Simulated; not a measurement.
Take a crystal in which I has been replaced by Cl on all its sites, with the cell rescaled by a rough guess (in some cases also distorted within its space group) and nothing relaxed:

```yaml
crystal:
  lattice:
    - [4.51616, 0.00000, 0.00000]
    - [0.00000, 4.51616, 0.00000]
    - [0.00000, 0.00000, 7.27427]
  atoms:
    - { symbol: Ba, position: [0.50000, 0.00000, 0.13246] }
    - { symbol: Ba, position: [0.00000, 0.50000, 0.86754] }
    - { symbol: Cl, position: [0.50000, 0.00000, 0.69117] }
    - { symbol: Cl, position: [0.00000, 0.50000, 0.30883] }
    - { symbol: F, position: [0.00000, 0.00000, 0.00000] }
    - { symbol: F, position: [0.50000, 0.50000, 0.00000] }
```

All numbers below come from DFT PBE, scalar-relativistic, plane waves, PAW.

Settings: cutoff 420 eV, Γ-centred mesh 6×6×4 on the computed 6-atom cell, Gaussian smearing of 0.02 eV; no spin polarisation.

(1) What pressure does the cell carry?

(2) Is it a metal on this mesh?

(3) What is its energy against the elements in their standard states?

Spin-orbit coupling is left out, which matters for the bands of heavy elements.

Answers

(1) The pressure is 7.7 GPa (positive in compression), so the cell would expand.

(2) No: the gap is 5.67 eV, the least direct gap 5.67 eV.

(3) -3.044 eV/atom at this unrelaxed geometry, with the elements in the same functional.

Timing: 4 timed runs behind this took 3.5 to 7.4 s of wall time each, on one thread (processor not recorded). Among them: PBE single point, 7.4 s. The program was a development build.
